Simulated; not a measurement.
Input and command of a calculation (plane waves; scalar-relativistic PAW potentials unless the input names others):

```yaml
crystal:
  lattice:
    - [3.2333171325, 0.0, 0.0]
    - [-1.6166585662, 2.8001347753, 0.0]
    - [0.0, 0.0, 5.2472591272]
  atoms:
    - { symbol: Al, position: [0.0, 0.0, 0.9989129988] }
    - { symbol: Ga, position: [0.6666666667, 0.3333333333, 0.4975302086] }
    - { symbol: "N", position: [0.6666666667, 0.3333333333, 0.1117343537] }
    - { symbol: "N", position: [0.0, 0.0, 0.6282224489] }
basis:
  ecutwfc: 420
kpoints:
  mp_grid: { grid: [9, 8, 7] }
hamiltonian:
  xc: pbe
scf:
  occupations: { method: gaussian, width: 0.02 }
  max_iter: 60
output:
  forces: true
  eigenvalues: true
  stress: true
```

```bash
dft run input.yaml --threads 1 --pin off --max-ram 2560MiB --backend cpu --events-out ev --progress --plain --runs-dir out
```

Abridged log:
```
Warning: crystal.symmetry: narrowed to the stabiliser of the k-point mesh — unitary ops 6 → 1; excluded 5 operations that carry a point of the 9×8×7 mesh (shift [0, 0, 0]) off the mesh (the run samples exactly the mesh kpoints.mp_grid names, as under crystal.symmetry.detect: false, and its converged state has the mesh's symmetry, not the crystal's; ε∞, the Born charges and the force constants of a linear response (`dielectric:` by the response, `phonons.method: dfpt`) are averaged over those of the crystal's operations that the state keeps within a tolerance, where `mesh_tensors`, `unaveraged_ ...
Pseudopotentials: kind: paw
Pseudopotential: Al, paw, valence charge 3, recommended cutoff 420 eV (normal)
Pseudopotential: Ga, paw, valence charge 13, recommended cutoff 420 eV (normal)
Pseudopotential: N, paw, valence charge 5, recommended cutoff 420 eV (normal)
Functional definition: PBE
Crystal: 4 atoms, lattice volume = 47.507 Å³
Basis set: ecut = 420 eV, 941 PW (Γ), exchange–correlation on 48×48×72 points (8 copies of the dense FFT grid, shifted against one another)
Bands: 17, of which v1, the nominal top of the filled ones, is band 13 counted from 1 (12 counted from 0)
Symmetry: 1 space group operations
k-points: 253 of 504 (time reversal used)
Initial density: superposition of atomic densities (neutral atoms: chi_scale 0, normalization atom), corrected by the library's trained network
Initial wavefunctions: pseudopotential atomic-orbital guess
Functional: x = pbe(κ = 0.804, μ = 0.21951497), c = pbe(β = 0.06672455)
SCF iter   1: F=—  HF=-5092.052231 eV  |F-HF|=—  |Δ(HF+E_count)|=         —  Δρ=1.69e-3  dr2=2.96e-3  ethr=1.77e-3  ⟨swp⟩=6.0  Hψ=21916  notcnv=0
SCF iter   2: F=—  HF=-5092.052110 eV  |F-HF|=—  |Δ(HF+E_count)|=   1.21e-4  Δρ=6.87e-4  dr2=3.70e-4  ethr=1.14e-5  ⟨swp⟩=2.1  Hψ=8864  notcnv=0
SCF iter   3: F=—  HF=-5092.052130 eV  |F-HF|=—  |Δ(HF+E_count)|=   1.92e-5  Δρ=2.31e-4  dr2=4.80e-5  ethr=1.42e-6  ⟨swp⟩=2.1  Hψ=7526  notcnv=0
SCF iter   4: F=—  HF=-5092.051969 eV  |F-HF|=—  |Δ(HF+E_count)|=   1.60e-4  Δρ=1.05e-4  dr2=1.94e-6  ethr=1.85e-7  ⟨swp⟩=2.0  Hψ=7195  notcnv=0
SCF iter   5: F=—  HF=-5092.051972 eV  |F-HF|=—  |Δ(HF+E_count)|=   2.74e-6  Δρ=2.02e-5  dr2=1.01e-7  ethr=7.45e-9  ⟨swp⟩=2.6  Hψ=7841  notcnv=0
SCF iter   6: F=-5092.051972 eV  HF=-5092.051972 eV  |F-HF|=3.20e-9  |Δ(HF+E_count)|=   1.49e-7  Δρ=4.02e-6  dr2=6.36e-9  ethr=3.85e-10  ⟨swp⟩=5.0  Hψ=19697  notcnv=0
SCF 1 converged in 6 iterations: F = -5092.051972 eV  dr2 = 6.36e-9
SCF converged after 6 iterations
Free energy (F): -5092.051972 eV
Harris-Foulkes:  -5092.051972 eV  (|F-HF|=3.20e-9)
Internal energy: -5092.051972 eV  (E = F + TS)
E sigma→0 (E₀):  -5092.051972 eV
Fermi energy:    8.607409 eV
--- Forces (eV/Å), atoms counted from 1 ---
  atom   1  Al    -0.00003530     0.00002067     0.00210693
  atom   2  Ga    -0.00002682     0.00000763     0.00251321
  atom   3  N      0.00005802    -0.00001510    -0.00424108
  atom   4  N      0.00000427    -0.00001321    -0.00041055
--- Stress (GPa, compression-positive) ---
       -9.460666      -0.000775       0.000183
       -0.000775      -9.460458      -0.000021
        0.000183      -0.000077      -9.438411
  P = ⅓ Tr σ = -9.4532 GPa (-94.532 kbar)
```

One setting here is unusual or wrong in general: a mesh that breaks the symmetry (kpoints.mp_grid.grid: [9, 9, 6] → [9, 8, 7]). For this cell it did little harm to the result: the run converged in 6 SCF iterations with an energy at zero smearing 0.02 meV/atom above the reference's, pressure -9.45 GPa, largest force 0.004 eV/Å, gap on the mesh 2.27 eV. The program drops the symmetry operations that the mesh breaks, which leaves more k-points to solve, 253 here. A reference run on usual settings, whose relaxation ended at this geometry, converged, and the end of its own relaxation has pressure -9.45 GPa, largest force 0.004 eV/Å, gap on the mesh 2.27 eV (its cell was held, or driven to that pressure on purpose).

The run took 11 s on 1 thread of Intel(R) Xeon(R) Platinum 8375C CPU @ 2.90GHz (Ice Lake), on a shared host, peak memory 0.55 GiB.